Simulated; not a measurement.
# ScS (Fm-3m): further runs

The runs below take ScS through single point, with PBE.

Everything below comes from runs of the program. Logs are shortened: lines on timing, memory, paths and dates and some standing lists are left out, and cuts for length are marked.

## (1) Starting point

The structure is cubic, space group Fm-3m (No. 225). Conventional cell: a = 5.166 Å, b = 5.166 Å, c = 5.166 Å, α = 90.00°, β = 90.00°, γ = 90.00°. Sc (site symmetry m-3m) has 6 S at 2.58 Å as nearest neighbours. Around S (site symmetry m-3m) lie 6 Sc at 2.58 Å.

## (2) Single point, PBE

input.yaml

```yaml
crystal:
  lattice:
    - [0.0, 2.583, 2.583]
    - [2.583, 0.0, 2.583]
    - [2.583, 2.583, 0.0]
  atoms:
    - { symbol: Sc, position: [0.5, 0.5, 0.5] }
    - { symbol: S, position: [0.0, 0.0, 0.0] }
hamiltonian:
  xc: pbe
  pseudopotentials: { kind: paw }
kpoints:
  mp_grid: { grid: [9, 9, 9] }
scf:
  occupations: { method: gaussian, width: 0.024 }
output:
  forces: true
  stress: true
  eigenvalues: true
```

Potentials or basis: built-in PAW.

The run is started by

```
> dft run input.yaml --threads 2 --pin off --max-ram 5632MiB --backend cpu --events-out ev --progress --plain --runs-dir out
```

The program printed:

```text
Warning: RAYON_NUM_THREADS=2 ignored (pool sized by the plan → 2); use --threads N
Engine: dft, aarch64-unknown-linux-gnu
Pseudopotentials: kind: paw
Pseudopotential: Sc, paw, valence charge 11, recommended cutoff 420 eV (normal), Sc.paw
Pseudopotential: S, paw, valence charge 6, recommended cutoff 420 eV (normal), S.paw
Functional definition: PBE
  parameter kappa = 0.804
  parameter beta = 0.06672455060314922
  exchange = pbe_x(kappa = kappa, mu = beta*pi^2/3)
  correlation = pbe_c(beta = beta)
Crystal: 2 atoms, lattice volume = 34.467 Å³
Basis set: ecut = 420 eV, 645 PW (Γ), exchange–correlation on 50×50×50 points (8 copies of the dense FFT grid, shifted against one another)
Bands: 13, of which v1, the nominal top of the filled ones, is band 9 counted from 1 (8 counted from 0)
Symmetry: 48 space group operations
Space group: Fm-3m (ITA 225), of the structure as read, at distance tolerance 3.3e-5 Å
k-points: 35 of 729
Non-local potential: Sc, projectors of the file, l = 0: 3, l = 1: 2, l = 2: 3, l = 3: 1
Non-local potential: S, projectors of the file, l = 0: 2, l = 1: 2, l = 2: 2
PAW form: soft (Blöchl's): semilocal exchange-correlation on the pseudo side does not see the compensation charge
PAW one-centre angular grid: Sc, 590 points (default); XC on 64 Gauss nodes
PAW one-centre angular grid: S, 110 points (default); XC on 64 Gauss nodes
Initial density: superposition of atomic densities (neutral atoms: chi_scale 0, normalization atom), corrected by the library's trained network
Initial wavefunctions: pseudopotential atomic-orbital guess
Functional: x = pbe(κ = 0.804, μ = 0.2195149727645171), c = pbe(β = 0.06672455060314922)
SCF iter   1: F=—  HF=-3041.643843 eV  |F-HF|=—  |Δ(HF+E_count)|=         —  Δρ=8.55e-4  dr2=2.28e-4  ethr=1.77e-3  ⟨swp⟩=5.6  Hψ=2415  notcnv=0
preconditioner: auto → none  [insulator: Δε(μ)=0.049 eV  Ē_g=8.809 eV  σ=0.024 eV  W_gap=0.85  n_scr=8 (ndim 8)  ℏωp=19.0 eV  f_vac=0.000  D(μ)=1.20/eV (n_scr^D=14)  ε∞_Penn≈5.6]
SCF iter   2: F=—  HF=-3041.641811 eV  |F-HF|=—  |Δ(HF+E_count)|=   2.03e-3  Δρ=6.15e-4  dr2=1.79e-4  ethr=1.34e-6  ⟨swp⟩=2.0  Hψ=988  notcnv=0  defer=7
SCF iter   3: F=—  HF=-3041.641819 eV  |F-HF|=—  |Δ(HF+E_count)|=   8.22e-6  Δρ=1.66e-4  dr2=4.33e-6  ethr=1.05e-6  ⟨swp⟩=2.0  Hψ=598  notcnv=0  defer=9
SCF iter   4: F=—  HF=-3041.641799 eV  |F-HF|=—  |Δ(HF+E_count)|=   1.98e-5  Δρ=6.66e-5  dr2=2.13e-6  ethr=2.55e-8  ⟨swp⟩=2.1  Hψ=580  notcnv=0  defer=9
SCF iter   5: F=—  HF=-3041.641799 eV  |F-HF|=—  |Δ(HF+E_count)|=   5.83e-7  Δρ=1.92e-5  dr2=2.00e-7  ethr=1.25e-8  ⟨swp⟩=2.1  Hψ=552  notcnv=0  defer=9
SCF iter   6: F=-3041.641799 eV  HF=-3041.641799 eV  |F-HF|=2.01e-10  |Δ(HF+E_count)|=   5.91e-8  Δρ=1.02e-6  dr2=4.57e-10  ethr=5.88e-10  ⟨swp⟩=5.3  Hψ=1538  notcnv=0
SCF 1 converged in 6 iterations: F = -3041.641799 eV  dr2 = 4.57e-10
SCF converged after 6 iterations
Free energy (F): -3041.641799 eV
Harris-Foulkes:  -3041.641799 eV  (|F-HF|=2.01e-10)
Internal energy: -3041.641438 eV  (E = F + TS)
E sigma→0 (E₀):  -3041.641618 eV
Entropy (-TS):   -0.000361 eV (-0.180 meV/atom)
Fermi energy:    12.509899 eV
--- Per-component energies (eV) ---
  E_band       = -123.811382
  E_kinetic    = 374.079389
  E_local      = -857.916401  (includes V_loc(G=0)·N_el)
  E_nonlocal   = 110.782025
  E_hartree    = 295.789307
  E_xc         = -204.571873
  E_vxc        = -220.874221  (∫ρ·V_xc dr)
  E_paw        = -1556.114945  (= ΣΔE_a)
  E_vpaw       = -121.460441  (= ΣTr[D̂ρ^β])
  E_aug_tail   = 0.000013  (compensation charges beyond the density's cutoff)
  E_ewald      = -1203.688952
  E_smearing   = -0.000361  (= −TS)
  E_closure    = -0.000000  (closes the sum)
  Σ components = -3041.641799   (vs F -3041.641799, Δ=0.00e0)
--- Forces (eV/Å), atoms counted from 1 ---
  atom   1  Sc     0.00000000    -0.00000000    -0.00000000
  atom   2  S     -0.00000000     0.00000000     0.00000000
  max |Σ_I F_I| component: 4.50e-29 eV/Å
--- Stress (GPa, compression-positive) ---
        3.067735      -0.000000      -0.000000
        0.000000       3.067735       0.000000
       -0.000000       0.000000       3.067735
  P = ⅓ Tr σ = 3.0677 GPa (30.677 kbar)
--- Band table (eV; the first three rows and the last of 35) ---
  k-point 0: bands = ["-37.7998", "-16.4091", "-16.4091", "-16.4091", "-3.1224", "9.4904", "9.4904", "9.4904", "12.1753", "12.1753", "12.1753", "12.6810", "12.6810"]
  k-point 1: bands = ["-37.7978", "-16.4330", "-16.4112", "-16.4112", "-2.9837", "8.6775", "9.0834", "9.0834", "12.3894", "12.3894", "12.4061", "13.2427", "13.2427"]
  k-point 2: bands = ["-37.7926", "-16.4927", "-16.4165", "-16.4165", "-2.6069", "7.1992", "8.3761", "8.3761", "12.7470", "12.8939", "12.8939", "14.4833", "14.4833"]
  k-point 34: bands = ["-37.7772", "-16.5329", "-16.5082", "-16.4718", "-1.7794", "6.3638", "6.8762", "7.2248", "12.9188", "13.6649", "14.4678", "14.8063", "15.0655"]
```

Wall time 0.5 s (2 threads of Arm Neoverse V2, shared host); peak memory 0.29 GiB.

Results:

| Property | Result |
| --- | --- |
| Free energy | -3041.6418 eV |
| Pressure | 3.1 GPa |
| Band gap on the k mesh | none (metal or under the smearing width) |

## (3) Single point, PBE

input.yaml: that of step 2 with these lines changed.

```diff
@@ -14,3 +14,3 @@
 scf:
-  occupations: { method: gaussian, width: 0.024 }
+  occupations: { method: gaussian, width: 0.025 }
 output:
@@ -19 +19,5 @@
   eigenvalues: true
+  write_density: true
+  write_potential: true
+  elf: true
+  volumetric_format: npy
```

Potentials or basis: built-in PAW.

The run is started by

```
> dft run input.yaml --threads 2 --pin off --max-ram 5632MiB --backend cpu --events-out ev --progress --plain --runs-dir out
```

The program printed:

```text
Warning: RAYON_NUM_THREADS=2 ignored (pool sized by the plan → 2); use --threads N
[... 9 set-up lines as earlier in the session ...]
Crystal: 2 atoms, lattice volume = 34.467 Å³
Basis set: ecut = 420 eV, 645 PW (Γ), exchange–correlation on 50×50×50 points (8 copies of the dense FFT grid, shifted against one another)
Bands: 13, of which v1, the nominal top of the filled ones, is band 9 counted from 1 (8 counted from 0)
[... 2 set-up lines as earlier in the session ...]
k-points: 35 of 729
[... 8 set-up lines as earlier in the session ...]
SCF iter   1: F=—  HF=-3041.643859 eV  |F-HF|=—  |Δ(HF+E_count)|=         —  Δρ=8.51e-4  dr2=2.25e-4  ethr=1.77e-3  ⟨swp⟩=5.6  Hψ=2418  notcnv=0
preconditioner: auto → none  [insulator: Δε(μ)=0.049 eV  Ē_g=8.809 eV  σ=0.025 eV  W_gap=0.83  n_scr=8 (ndim 8)  ℏωp=19.0 eV  f_vac=0.000  D(μ)=1.23/eV (n_scr^D=14)  ε∞_Penn≈5.6]
SCF iter   2: F=—  HF=-3041.641826 eV  |F-HF|=—  |Δ(HF+E_count)|=   2.03e-3  Δρ=6.13e-4  dr2=1.78e-4  ethr=1.32e-6  ⟨swp⟩=2.1  Hψ=983  notcnv=0  defer=6
SCF iter   3: F=—  HF=-3041.641834 eV  |F-HF|=—  |Δ(HF+E_count)|=   7.14e-6  Δρ=1.65e-4  dr2=4.19e-6  ethr=1.05e-6  ⟨swp⟩=2.0  Hψ=597  notcnv=0  defer=9
SCF iter   4: F=—  HF=-3041.641815 eV  |F-HF|=—  |Δ(HF+E_count)|=   1.86e-5  Δρ=6.56e-5  dr2=2.05e-6  ethr=2.46e-8  ⟨swp⟩=2.0  Hψ=592  notcnv=0  defer=9
SCF iter   5: F=—  HF=-3041.641814 eV  |F-HF|=—  |Δ(HF+E_count)|=   5.60e-7  Δρ=1.95e-5  dr2=2.07e-7  ethr=1.21e-8  ⟨swp⟩=2.1  Hψ=555  notcnv=0  defer=9
SCF iter   6: F=-3041.641814 eV  HF=-3041.641814 eV  |F-HF|=1.29e-10  |Δ(HF+E_count)|=   6.16e-8  Δρ=7.57e-7  dr2=1.46e-10  ethr=5.88e-10  ⟨swp⟩=9.1  Hψ=2446  notcnv=0
SCF 1 converged in 6 iterations: F = -3041.641814 eV  dr2 = 1.46e-10
SCF converged after 6 iterations
Free energy (F): -3041.641814 eV
Harris-Foulkes:  -3041.641814 eV  (|F-HF|=1.29e-10)
Internal energy: -3041.641414 eV  (E = F + TS)
E sigma→0 (E₀):  -3041.641614 eV
Entropy (-TS):   -0.000401 eV (-0.200 meV/atom)
Fermi energy:    12.509303 eV
--- Per-component energies (eV) ---
  E_band       = -123.812390
  E_kinetic    = 374.079389
  E_local      = -857.914936  (includes V_loc(G=0)·N_el)
  E_nonlocal   = 110.781658
  E_hartree    = 295.788147
  E_xc         = -204.571976
  E_vxc        = -220.874344  (∫ρ·V_xc dr)
  E_paw        = -1556.114756  (= ΣΔE_a)
  E_vpaw       = -121.460150  (= ΣTr[D̂ρ^β])
  E_aug_tail   = 0.000013  (compensation charges beyond the density's cutoff)
  E_ewald      = -1203.688952
  E_smearing   = -0.000401  (= −TS)
  E_closure    = 0.000000  (closes the sum)
  Σ components = -3041.641814   (vs F -3041.641814, Δ=0.00e0)
--- Forces (eV/Å), atoms counted from 1 ---
  atom   1  Sc     0.00000000    -0.00000000    -0.00000000
  atom   2  S     -0.00000000     0.00000000     0.00000000
  max |Σ_I F_I| component: 8.46e-29 eV/Å
--- Stress (GPa, compression-positive) ---
        3.068624       0.000000      -0.000000
       -0.000000       3.068624      -0.000000
        0.000000      -0.000000       3.068624
  P = ⅓ Tr σ = 3.0686 GPa (30.686 kbar)
--- Band table (eV; the first three rows and the last of 35) ---
  k-point 0: bands = ["-37.7999", "-16.4093", "-16.4093", "-16.4093", "-3.1224", "9.4904", "9.4904", "9.4904", "12.1753", "12.1753", "12.1753", "12.6810", "12.6810"]
  k-point 1: bands = ["-37.7979", "-16.4332", "-16.4114", "-16.4114", "-2.9836", "8.6776", "9.0834", "9.0834", "12.3893", "12.3893", "12.4061", "13.2426", "13.2426"]
  k-point 2: bands = ["-37.7927", "-16.4929", "-16.4166", "-16.4166", "-2.6068", "7.1992", "8.3761", "8.3761", "12.7470", "12.8938", "12.8938", "14.4832", "14.4832"]
  k-point 34: bands = ["-37.7773", "-16.5330", "-16.5083", "-16.4720", "-1.7794", "6.3638", "6.8762", "7.2248", "12.9187", "13.6648", "14.4678", "14.8062", "15.0654"]
```

rho_z.tsv:

```text
# z_ang	rho[e/angstrom^3]
# format = dft-planar-average/11
# lattice	0.000000000	2.583000000	2.583000000
# lattice	2.583000000	0.000000000	2.583000000
# lattice	2.583000000	2.583000000	0.000000000
# sites	2
# site	21	2.583000000	2.583000000	2.583000000
# site	16	0.000000000	0.000000000	0.000000000
0.000000	3.761916e-1
0.146117	3.772090e-1
0.292233	3.776627e-1
0.438350	3.723258e-1
0.584466	3.591547e-1
0.730583	3.448587e-1
[... 17 lines left out ...]
3.360681	3.776627e-1
3.506797	3.772090e-1
```

v_z.tsv:

```text
# z_ang	v_es[eV]	v_tot[eV]
# format = dft-planar-average/11
# xc	pbe
# density_cutoff_ev	1680
# datasets	Sc=:simpson_from_first_knot:soft	S=:simpson_from_first_knot:soft
# lattice	0.000000000	2.583000000	2.583000000
# lattice	2.583000000	0.000000000	2.583000000
# lattice	2.583000000	2.583000000	0.000000000
# sites	2
# site	21	2.583000000	2.583000000	2.583000000
# site	16	0.000000000	0.000000000	0.000000000
0.000000	4.910435e0	-6.678999e0
0.146117	4.935222e0	-6.563983e0
0.292233	5.036329e0	-6.204881e0
0.438350	5.296290e0	-5.607718e0
0.584466	5.740374e0	-4.891653e0
0.730583	6.274865e0	-4.218098e0
[... 17 lines left out ...]
3.360681	5.036329e0	-6.204881e0
3.506797	4.935222e0	-6.563983e0
```

It took 0.63 s on 2 threads of Arm Neoverse V2, shared host; peak memory 0.29 GiB.

What came out:

```
Free energy            : -3041.6418 eV
Pressure               : 3.1 GPa
Band gap on the k mesh : none (metal or under the smearing width)
```
